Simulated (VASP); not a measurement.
Runs of VASP 6.6.1 on InCo3N. It takes space group Pm-3m (No. 221, cubic). The conventional cell has a = 3.827 Å, b = 3.827 Å, c = 3.827 Å, α = 90.00°, β = 90.00°, γ = 90.00°. Around In (site symmetry m-3m) lie 12 Co at 2.71 Å. Co (site symmetry 4/mmm) is surrounded by 2 N at 1.91 Å. Around N (site symmetry m-3m) lie 6 Co at 1.91 Å. The cell comes from a database or a generator and needn't be the stable form of this composition.

```csv
spin,monkhorst-Pack mesh,other keys,gap on the mesh (eV),pressure (GPa),moment (μB)
"collinear, ferromagnetic start",-,-,none,(a),2.58
off,-,-,none,-8.5,-
"collinear, antiferromagnetic start",-,-,none,-7.1,0.25
"collinear, ferrimagnetic start",-,-,none,-6.2,2.58
off,yes,shifted = yes; LMAXMIX = 4,-,-8.5,-
"collinear, random start",-,-,none,-6.2,2.58
```

Alike in all rows: task single point; level PBEsol; potentials or basis VASP PAW PBE potentials, release 64 (In_d, Co, N); cell as given; k mesh 5 × 5 × 5; cutoff (eV) 520; smearing fermi-dirac 0.05 eV.

Estimate the missing entries.

(a) -6.1.

Caveats: the PAW data sets were made with another functional, which shifts forces and pressure a little.

A k mesh can miss the band edges, and the runs leave out spin-orbit coupling on In.

A gap of «none» marks a metal or a gap under the smearing width.

Run times: 6 timed runs behind this (PBEsol single point; inputs of 5 atoms) took 10 s to 2.6 min of wall time each (median 31 s), on one MPI rank of AMD EPYC 9R45 (Zen 5). Launch command: `mpirun -np 1 vasp_std > vasp.out`. The hosts were shared, so the times are rough.
